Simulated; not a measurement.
Geometry optimisation: input, command and trajectory.

```yaml
crystal:
  lattice:
    - [-5.657952774, 5.657952774, -5.657952774]
    - [-5.657952774, -5.657952774, 5.657952774]
    - [5.657952774, 5.657952774, 5.657952774]
  atoms:
    - { symbol: Ga, position: [0.7252551825, 0.7271136172, 0.4768387135] }
    - { symbol: Ga, position: [0.4994932527, -0.0005681149, 0.49773402] }
    - { symbol: Ga, position: [0.4996254806, 0.7474157116, 0.7496493448] }
    - { symbol: Ga, position: [0.2513980775, 0.2518026847, 0.501991279] }
    - { symbol: Ga, position: [0.2757252429, -0.0001363881, 0.748333603] }
    - { symbol: Ga, position: [0.251282511, 0.7521869934, 0.0015637967] }
    - { symbol: Ga, position: [-0.0010274678, 0.4998982264, 0.4977712522] }
    - { symbol: Ga, position: [-0.0008761957, 0.2701306256, 0.7480660238] }
    - { symbol: Ga, position: [-0.0067284508, -0.0045524838, 0.0217010089] }
    - { symbol: Ga, position: [-0.0007696895, 0.7474040182, 0.2501177203] }
    - { symbol: Ga, position: [0.7474119664, 0.4998470858, 0.7496644955] }
    - { symbol: Ga, position: [0.7517751086, 0.2517071206, 0.0015648155] }
    - { symbol: Ga, position: [0.7474280764, -0.000477071, 0.2502047304] }
    - { symbol: Ga, position: [0.4986022821, 0.4991112202, -0.0026196599] }
    - { symbol: Ga, position: [0.4987024377, 0.2469018841, 0.2490927706] }
    - { symbol: Ga, position: [0.2468638646, 0.498975056, 0.2490663391] }
    - { symbol: Te, position: [-0.004137895, -0.0001673046, 0.7500455382] }
    - { symbol: As, position: [0.7456684577, 0.2500766654, 0.7495079409] }
    - { symbol: As, position: [0.7452613739, -0.0004270652, 0.0003162933] }
    - { symbol: As, position: [0.499432315, 0.4995284353, 0.7498360266] }
    - { symbol: As, position: [0.5037185588, 0.253273272, 0.0033826924] }
    - { symbol: As, position: [0.4993677722, -0.0005065945, 0.2498044461] }
    - { symbol: As, position: [0.24988981, 0.7457901314, 0.7495082209] }
    - { symbol: As, position: [0.2527233811, 0.5039994649, 0.0032117407] }
    - { symbol: As, position: [0.2527394052, 0.2529743522, 0.2537058202] }
    - { symbol: As, position: [0.249819054, -0.0003531432, 0.4958095511] }
    - { symbol: As, position: [-0.0007690391, 0.7457647857, 0.0004102086] }
    - { symbol: As, position: [-0.0006367647, 0.499490012, 0.2498296767] }
    - { symbol: As, position: [-0.0006326353, 0.2502826703, 0.4959987123] }
    - { symbol: As, position: [0.748562432, 0.7487764018, 0.2452922158] }
    - { symbol: As, position: [0.7482805145, 0.4951096909, 0.4988640292] }
    - { symbol: As, position: [0.4947981245, 0.748745129, 0.4989446828] }
  host:
    lattice:
      - [0.0, 2.828976387, 2.828976387]
      - [2.828976387, 0.0, 2.828976387]
      - [2.828976387, 2.828976387, 0.0]
    atoms:
      - { symbol: Ga, position: [0.0, 0.0, 0.0] }
      - { symbol: As, position: [0.75, 0.75, 0.75] }
total_charge: 1
basis:
  ecutwfc: 420
  xc_grid: 2
kpoints:
  mp_grid: { grid: [3, 3, 3], shift: [0.0, 0.0, 0.0] }
hamiltonian:
  xc: pbesol
scf:
  occupations: { method: gaussian, width: 0.02 }
output:
  forces: true
  stress: false
  eigenvalues: true
  charged_corrections:
    defect_position: [0.0, 0.0, 0.75]
    epsilon: [[16.1952, 0.0, 0.0], [0.0, 16.1952, 0.0], [0.0, 0.0, 16.1952]]
relax:
  adjacent_minimum: "off"
  f_tol: 0.025
  max_steps: 45
```

```bash
dft run input.yaml --threads 4 --pin off --max-ram 8192MiB --backend cpu --events-out ev --progress --plain --runs-dir out
```

Method: DFT PBEsol, scalar-relativistic, plane waves, PAW.

The cell holds a point defect: Te on a As site (c), charge +1.

Of 4 frames 3 are shown, positions in Å and forces in eV/Å; the SCF threshold varies from step to step.

```xyz
32
Lattice="-5.6580 5.6580 -5.6580 -5.6580 -5.6580 5.6580 5.6580 5.6580 5.6580" Properties=species:S:1:pos:R:3:forces:R:3 pbc="T T T" step=1 free_energy_over_end_meV_per_atom=1.09
Ga   -5.5195    2.6874    2.7084   -0.0941    0.1167   -0.0326
Ga   -0.0067    5.6455   -0.0132   -0.0229    0.0076   -0.0055
Ga   -2.8142    2.8395    5.6435    0.0265    0.0010   -0.0193
Ga   -0.0068    2.8380    2.8425   -0.0384   -0.0094    0.0025
Ga    2.6748    5.7948    2.6732    0.3185   -0.1267    0.2817
Ga   -5.6687   -2.8252    2.8429   -0.0173    0.0212    0.0016
Ga   -0.0062   -0.0178    5.6506   -0.0096   -0.0118   -0.0058
Ga    2.7091    2.6992    5.7659    0.0430    0.0357    0.1369
Ga    0.1866    0.1105    0.1351   -0.4822    0.1626   -0.0418
Ga   -2.8093   -2.8180    5.6483    0.0297    0.0036   -0.0043
Ga   -2.8154    5.6423    2.8409    0.0351   -0.0021   -0.0102
Ga   -5.6688    2.8382   -2.8205   -0.0341   -0.0054    0.0120
Ga   -2.8106    5.6473   -2.8160    0.0206   -0.0081    0.0056
Ga   -5.6598   -0.0177   -0.0119   -0.0308   -0.0101   -0.0001
Ga   -2.8092    2.8340   -0.0153    0.0256    0.0031    0.0074
Ga   -2.8107   -0.0172    2.8356    0.0163    0.0078    0.0073
Te    4.2681    4.2213    4.2662   -0.1076    0.2846   -0.2450
As   -1.3932    7.0447    1.4366   -0.0523    0.0056   -0.0143
As   -4.2124    4.2209   -4.2173    0.1720   -0.1416    0.1545
As   -1.4095    4.2420    4.2431    0.0025    0.0064    0.0085
As   -4.2639    1.4361   -1.3979   -0.0137    0.0136   -0.0096
As   -1.4092    4.2416   -1.4149   -0.0005   -0.0036   -0.0006
As   -1.3928    1.4349    7.0465   -0.0206   -0.0061    0.0001
As   -4.2633   -1.4035    1.4399    0.0355   -0.0603   -0.0396
As   -1.4258    1.4341    1.4368    0.1737   -0.1140   -0.1059
As    1.3938    4.2207    1.3898   -0.0697   -0.0743   -0.0721
As   -4.2128   -4.2215    4.2262    0.0644    0.0362   -0.0438
As   -1.4090   -1.4162    4.2432    0.0006    0.0030   -0.0039
As    1.3938    1.3867    4.2260   -0.0295   -0.0297   -0.0318
As   -7.0840    1.3866    1.3891    0.0268    0.0037    0.0076
As   -4.2125    4.2550    1.3901   -0.0282   -0.0416    0.0274
As   -4.2129    1.3862    4.2598    0.0605   -0.0677    0.0329
32
Lattice="-5.6580 5.6580 -5.6580 -5.6580 -5.6580 5.6580 5.6580 5.6580 5.6580" Properties=species:S:1:pos:R:3:forces:R:3 pbc="T T T" step=2 free_energy_over_end_meV_per_atom=0.91
Ga   -5.5397    2.7088    2.7222    0.0278   -0.0024   -0.0678
Ga   -0.0052    5.6444   -0.0097    0.0311   -0.0025    0.0159
Ga   -2.8102    2.8350    5.6453   -0.0176   -0.0159    0.0225
Ga   -0.0086    2.8328    2.8440    0.0390   -0.0065   -0.0099
Ga    2.7081    5.7735    2.7040   -0.2263    0.2589   -0.2239
Ga   -5.6669   -2.8250    2.8439    0.0311   -0.0208   -0.0099
Ga   -0.0032   -0.0207    5.6516    0.0227    0.0163    0.0126
Ga    2.7290    2.7163    5.7602   -0.0266    0.0115    0.0270
Ga    0.1353    0.1002    0.1159   -0.0435    0.1058    0.0181
Ga   -2.8055   -2.8221    5.6484   -0.0340   -0.0169    0.0071
Ga   -2.8118    5.6389    2.8418   -0.0541    0.0065   -0.0002
Ga   -5.6691    2.8331   -2.8180    0.0394   -0.0103   -0.0045
Ga   -2.8064    5.6448   -2.8133   -0.0267    0.0276   -0.0104
Ga   -5.6596   -0.0203   -0.0083    0.0330    0.0162    0.0100
Ga   -2.8050    2.8314   -0.0103   -0.0317   -0.0081    0.0106
Ga   -2.8063   -0.0189    2.8354   -0.0232    0.0038   -0.0278
Te    4.2203    4.2966    4.1943    0.2963   -0.4375    0.4036
As   -1.3966    7.0450    1.4354    0.0376    0.0449   -0.0480
As   -4.2130    4.2205   -4.2168    0.0091   -0.0722   -0.0036
As   -1.4073    4.2395    4.2460    0.0001    0.0065   -0.0166
As   -4.2579    1.4308   -1.3959   -0.0436    0.0305   -0.0180
As   -1.4065    4.2393   -1.4112   -0.0066   -0.0005   -0.0134
As   -1.3907    1.4282    7.0524   -0.0278    0.0440   -0.0474
As   -4.2558   -1.4090    1.4370   -0.0019   -0.0019   -0.0037
As   -1.4185    1.4254    1.4325    0.0192   -0.0057   -0.0001
As    1.3991    4.2173    1.3950   -0.0520    0.0049   -0.0485
As   -4.2157   -4.2284    4.2287    0.0447    0.0283    0.0007
As   -1.4066   -1.4182    4.2441   -0.0069    0.0080    0.0062
As    1.4002    1.3886    4.2300   -0.0093   -0.0137   -0.0115
As   -7.0795    1.3882    1.3947    0.0031   -0.0104   -0.0023
As   -4.2151    4.2496    1.3963    0.0217   -0.0179   -0.0112
As   -4.2126    1.3849    4.2577   -0.0245    0.0298    0.0441
32
Lattice="-5.6580 5.6580 -5.6580 -5.6580 -5.6580 5.6580 5.6580 5.6580 5.6580" Properties=species:S:1:pos:R:3:forces:R:3 pbc="T T T" step=4 free_energy_over_end_meV_per_atom=0.00
Ga   -5.5289    2.7011    2.7057    0.0016    0.0000   -0.0017
Ga   -0.0061    5.6455   -0.0137   -0.0014    0.0008   -0.0010
Ga   -2.8142    2.8380    5.6433   -0.0009   -0.0004    0.0007
Ga   -0.0020    2.8376    2.8423    0.0018    0.0002   -0.0010
Ga    2.7116    5.7770    2.7044   -0.0046    0.0050   -0.0045
Ga   -5.6656   -2.8262    2.8422    0.0020    0.0009   -0.0010
Ga   -0.0059   -0.0184    5.6503   -0.0011    0.0008   -0.0014
Ga    2.7132    2.7022    5.7791   -0.0020   -0.0020    0.0028
Ga    0.1314    0.1183    0.1231   -0.0034    0.0011   -0.0012
Ga   -2.8084   -2.8197    5.6494   -0.0010   -0.0009    0.0001
Ga   -2.8148    5.6402    2.8413    0.0011   -0.0002    0.0003
Ga   -5.6658    2.8376   -2.8215    0.0017    0.0007   -0.0010
Ga   -2.8091    5.6459   -2.8163    0.0001   -0.0011   -0.0001
Ga   -5.6582   -0.0184   -0.0135   -0.0016    0.0007   -0.0008
Ga   -2.8083    2.8319   -0.0146   -0.0011    0.0005    0.0010
Ga   -2.8090   -0.0179    2.8355    0.0001   -0.0001    0.0015
Te    4.2494    4.2413    4.2414    0.0084   -0.0085    0.0089
As   -1.3931    7.0444    1.4369    0.0006   -0.0006    0.0007
As   -4.2129    4.2229   -4.2199    0.0008   -0.0001    0.0006
As   -1.4078    4.2397    4.2428   -0.0001    0.0004   -0.0005
As   -4.2608    1.4338   -1.4001   -0.0001    0.0000   -0.0002
As   -1.4078    4.2395   -1.4150   -0.0003   -0.0004   -0.0007
As   -1.3929    1.4335    7.0477   -0.0002    0.0005   -0.0005
As   -4.2604   -1.4050    1.4379   -0.0009    0.0007    0.0003
As   -1.4225    1.4332    1.4371   -0.0004    0.0011    0.0009
As    1.3971    4.2231    1.3903    0.0000    0.0003    0.0001
As   -4.2128   -4.2241    4.2279    0.0010    0.0010    0.0000
As   -1.4078   -1.4183    4.2430   -0.0003    0.0003   -0.0002
As    1.3973    1.3863    4.2279   -0.0007   -0.0003   -0.0004
As   -7.0807    1.3861    1.3899   -0.0004   -0.0006   -0.0008
As   -4.2128    4.2529    1.3905    0.0008    0.0004   -0.0012
As   -4.2130    1.3863    4.2578    0.0005   -0.0005    0.0005
```

The run took 8.7 min on 4 threads of Arm Neoverse V2, with other jobs on the host, peak memory 4.8 GiB.